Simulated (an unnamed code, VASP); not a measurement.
# Cross-check of Si31C31N between VASP and the unnamed code, part 3 of 3

Wanted: the spread between two codes on one cell, functional and k mesh. Of the first pair: The structure shown is the start of the unnamed-code relaxation below; VASP solves that cell, so the two are compared at the walk's first step.

VASP 6.6.1 and the unnamed code.

So far. Step 3 (VASP: single point, LDA, start cell, pair 1): The run ends at a pressure of 1.60 GPa, with forces up to 2.8 eV/Å. Step 6 (VASP: single point, LDA, relaxed atoms in a fixed cell …): The run ends at a pressure of 2.58 GPa, with forces up to 0.016 eV/Å.

## 9. VASP: single point, LDA, pair 3

Level of this step: LDA, spin-polarised from a ferromagnetic start; plane waves and PAW (Si, C, N) (VASP).

The same cell, functional (in two slightly different forms), mesh and smearing now go to VASP, with its own data sets.

The input, INCAR:

```
SYSTEM = Si31C31N
PREC = Accurate
ENCUT = 520
EDIFF = 1E-06
NELM = 200
ISMEAR = -1
SIGMA = 0.01
LREAL = Auto
ALGO = Normal
GGA = PW92
NELECT = 254
NBANDS = 176
ISPIN = 2
MAGMOM = 0 -0 -0 -0 0 -0 -0 0 0 -0 0 -0 0 -0 0 0 0 0 -0 -0 0 0 -0 0 0 0 0 -0 0 0 0 0 0 0 0 0 0 0 0.02 0.03 0.28 0.02 0 0 0 0 0.02 0.28 0.03 0.02 0 0 0 0 0 0 0 0 0.27 0.02 0.02 0.02 0
LORBIT = 11
LWAVE = .FALSE.
LCHARG = .FALSE.
ISIF = 2
ISYM = 0
NUPDOWN = 2
LASPH = .TRUE.
GGA_COMPAT = .FALSE.
KPAR = 4
```

The input, POSCAR:

```
Si31C31N
1.0
    8.6579456786      0.0000000000      0.0000000000
    0.0000000000      0.0000000000     -8.6579456786
    0.0000000000      8.6579456786      0.0000000000
Si C N
31 31 1
Direct
    0.9999402548      0.9997816032      0.9998385109
    0.0003636149      0.2505153243      0.2509425508
    0.2506739758      0.0002049634      0.2509425508
    0.2500829778      0.2499243262      0.0004255032
    0.9998888214      0.9997301698      0.5003806499
    0.9996811390      0.2496172340      0.7500648205
    0.2497758856      0.9995224876      0.7500648205
    0.2512999256      0.2511412741      0.5047817933
    0.0000857679      0.5001282368      0.9993666349
    0.0013591175      0.7498933483      0.2494256074
    0.2529314328      0.5006169686      0.2518787028
    0.2504477350      0.7484635736      0.9993804178
    0.0002102367      0.4999709238      0.4996882478
    0.9999883744      0.7484389101      0.7493729536
    0.2519119286      0.4947597204      0.7479368468
    0.2532719340      0.7480193507      0.5002615082
    0.5002868884      0.9999271164      0.9993666349
    0.5007756200      0.2527727812      0.2518787028
    0.7500519998      0.0012004660      0.2494256074
    0.7486222252      0.2502890835      0.9993804178
    0.5001295752      0.0000515852      0.4996882478
    0.4949183719      0.2517532770      0.7479368468
    0.7485975616      0.9998297228      0.7493729536
    0.7481780022      0.2531132825      0.5002615082
    0.5002333036      0.5000746521      0.9998646287
    0.5012416648      0.7491482263      0.2509631784
    0.7493068778      0.5010830134      0.2509631784
    0.7500746437      0.7499159922      0.9982304923
    0.5003946801      0.7477157604      0.7463941073
    0.7478744119      0.5002360286      0.7463941073
    0.7487218809      0.7485632294      0.4984161985
    0.1252234675      0.1250648159      0.1256861575
    0.1276484621      0.3752213712      0.3775496740
    0.3753800227      0.1274898105      0.3775496740
    0.3753368518      0.3751782003      0.1249082780
    0.1241516314      0.1239929798      0.6253661067
    0.1246307451      0.3747686361      0.8758087562
    0.3749272877      0.1244720936      0.8758087562
    0.1253914323      0.6241099590      0.1243964504
    0.1252560562      0.8756905350      0.3756654761
    0.3680486011      0.6355054300      0.3657132266
    0.3757775597      0.8758882454      0.1240104696
    0.1277226252      0.6225681551      0.6251250288
    0.1250091406      0.8742294349      0.8750246938
    0.3753627442      0.6225059224      0.8725192534
    0.3750666619      0.8759398068      0.6253800857
    0.6242686104      0.1252327808      0.1243964504
    0.6356640815      0.3678899496      0.3657132266
    0.8758491865      0.1250974046      0.3756654761
    0.8760468968      0.3756189081      0.1240104696
    0.6227268066      0.1275639736      0.6251250288
    0.6226645739      0.3752040927      0.8725192534
    0.8743880864      0.1248504891      0.8750246938
    0.8760984582      0.3749080103      0.6253800857
    0.6260491946      0.6258905431      0.1240033964
    0.6259803238      0.8767298696      0.3741950342
    0.8768885211      0.6258216722      0.3741950342
    0.8753366574      0.8751780060      0.1246122778
    0.6348547138      0.6346960624      0.6313784113
    0.6241434120      0.8751985026      0.8745571295
    0.8753571540      0.6239847605      0.8745571295
    0.8755183512      0.8753596998      0.6243954705
    0.3586955064      0.3585368549      0.6403126585
```

The input, KPOINTS:

```
Points of the shifted mesh
8
Reciprocal
 0.2500000000  0.2500000000  0.2500000000 1
 0.2500000000  0.2500000000  0.7500000000 1
 0.2500000000  0.7500000000  0.2500000000 1
 0.2500000000  0.7500000000  0.7500000000 1
 0.7500000000  0.2500000000  0.2500000000 1
 0.7500000000  0.2500000000  0.7500000000 1
 0.7500000000  0.7500000000  0.2500000000 1
 0.7500000000  0.7500000000  0.7500000000 1
```

PAW data sets: Si, C and N (LDA family, release 64).

Run with:

```console
$ mpirun -np 8 vasp_std
```

Numbers of over 12 decimals in the logs are rounded to 6 here.

Log:

```text
[banner, memory and clock lines left out]
running    8 mpi-ranks, on    1 nodes
[...]
|                                                                             |
|           W    W    AA    RRRRR   N    N  II  N    N   GGGG   !!!           |
|           W    W   A  A   R    R  NN   N  II  NN   N  G    G  !!!           |
|           W    W  A    A  R    R  N N  N  II  N N  N  G       !!!           |
|           W WW W  AAAAAA  RRRRR   N  N N  II  N  N N  G  GGG   !            |
|           WW  WW  A    A  R   R   N   NN  II  N   NN  G    G                |
|           W    W  A    A  R    R  N    N  II  N    N   GGGG   !!!           |
|                                                                             |
|     For optimal performance we recommend to set                             |
|       NCORE = 2 up to number-of-cores-per-socket                            |
|     NCORE specifies how many cores store one orbital (NPAR=cpu/NCORE).      |
|     This setting can greatly improve the performance of VASP for DFT.       |
[...]
DAV:   5    -0.578162913464E+03   -0.59658E-01   -0.59596E-01  6968   0.166E+00BRMIX: very serious problems
 the old and the new charge density differ
 old charge density:   253.00000 new  254.00001
BRMIX: very serious problems
 the old and the new charge density differ
 old charge density:   253.00000 new  254.00001
BRMIX: very serious problems
 the old and the new charge density differ
 old charge density:   253.00000 new  254.00001
BRMIX: very serious problems
 the old and the new charge density differ
 old charge density:   253.00000 new  254.00001
    0.523E+01
DAV:   6    -0.514997251840E+03    0.63166E+02   -0.20334E+02  6640   0.240E+01    0.239E+01
DAV:   7    -0.512817603698E+03    0.21796E+01   -0.17025E+01  7096   0.743E+00    0.981E+00
DAV:   8    -0.512271356232E+03    0.54625E+00   -0.13357E+00  6656   0.241E+00    0.369E+00
DAV:   9    -0.512196945673E+03    0.74411E-01   -0.16700E-01  6640   0.101E+00    0.116E+00
[...]
DAV:  14    -0.512201027218E+03    0.91366E-05   -0.20380E-04  6616   0.296E-02    0.190E-02
DAV:  15    -0.512201026556E+03    0.66179E-06   -0.18627E-05  6440   0.851E-03    0.134E-02
DAV:  16    -0.512201025968E+03    0.58793E-06   -0.29015E-06  5032   0.370E-03
   1 F= -.51220103E+03 E0= -.51220103E+03  d E =-.242239E-12  mag=     2.0000
```

Hardware: 8 MPI ranks of Intel Xeon 6975P-C (Granite Rapids), shared host.

From OUTCAR (step 9):

```text
  FREE ENERGIE OF THE ION-ELECTRON SYSTEM (eV)
  ---------------------------------------------------
  free  energy   TOTEN  =      -512.2010259683 eV

  energy  without entropy=     -512.2010259683  energy(sigma->0) =     -512.20102597

 magnetization (x)
# of ion       s       p       d       tot
------------------------------------------
    1       -0.000  -0.000   0.000  -0.000
    2       -0.000  -0.001   0.000  -0.001
    3       -0.000  -0.001   0.000  -0.001
    4       -0.000  -0.000   0.000  -0.001
    5        0.001   0.006   0.000   0.008
    6       -0.000  -0.000   0.000  -0.001
    7       -0.000  -0.000   0.000  -0.001
    8        0.000   0.000   0.000   0.000
    9        0.001   0.006   0.000   0.007
   10       -0.000  -0.001   0.000  -0.001
   11       -0.001  -0.001   0.000  -0.002
   12       -0.000  -0.001   0.000  -0.001
   13       -0.000   0.000   0.000  -0.000
[...]
--------------------------------------------------
tot          0.075   0.928   0.000   1.003
```

The run ends at a pressure of 2.58 GPa, with forces up to 0.16 eV/Å.

## 10. Differences

Compared:

```tsv
quantity	unnamed code	VASP	difference
total moment, fixed by the input (μB)	2.00	2.00	0.00
moment on C41 (μB)	0.28	0.26	+0.01
moment on C48 (μB)	0.28	0.26	+0.01
moment on C59 (μB)	0.27	0.26	+0.01
```

Forces on 10 of the 63 atoms, those with the largest forces and the largest differences (eV/Å; atoms numbered as in POSCAR):

```tsv
atom	unnamed code x, y, z	VASP x, y, z
Si8	0.054, 0.002, -0.054	0.053, -0.005, -0.053
Si10	0.048, 0.077, -0.080	0.043, 0.078, -0.079
Si11	0.121, 0.106, 0.027	0.118, 0.107, 0.031
Si18	-0.030, 0.107, -0.119	-0.031, 0.107, -0.118
Si19	0.077, 0.075, -0.047	0.078, 0.078, -0.043
Si31	0.073, 0.008, -0.072	0.072, 0.010, -0.072
C41	-0.030, -0.115, 0.088	-0.029, -0.112, 0.086
C48	-0.088, -0.115, 0.029	-0.084, -0.112, 0.027
C58	-0.037, -0.041, 0.038	-0.033, -0.046, 0.035
C59	-0.040, 0.043, 0.039	-0.042, 0.036, 0.042
```

The forces differ by 2.3 meV/Å r.m.s., which is 5.0 % of the r.m.s. force of 0.046 eV/Å (both taken over all components). The cell carries a charge of -1 e against a uniform background, so its pressure also hangs on how the neutralising background is counted, and in a defect's cell a gap may be the spacing between its levels.

## 11. Outcome

- r.m.s. force difference (single point, LDA, start cell, pair 1): 0.55 % of the r.m.s. force
- difference in moment on C41 (single point, LDA, relaxed atoms in a fixed cell, pair 2): 0.013 μB
- r.m.s. force difference (single point, LDA, pair 3): 2.3 meV/Å

The r.m.s. force difference is 2.3 meV/Å (single point, LDA, pair 3), within the 12 meV/Å picked in this series as the mark of a large difference. Such differences can come from data sets, numerical settings and the points named under the comparisons, not from the functional's error against experiment.

[Lines on the potential files, build, host, timing and source positions are cut from VASP's logs without a mark.]

[Logs are printed without paths, hosts, clocks, repeated set-up lines and the standing remarks that a program may print on its own settings, such as how far it seeks lower states.]

[Hosts, paths, dates, database ids (printed as entryN), source tags and the programs' standing remarks are cut or masked in the printed files.]

[VASP runs that did not converge can be left out without a line of their own.]
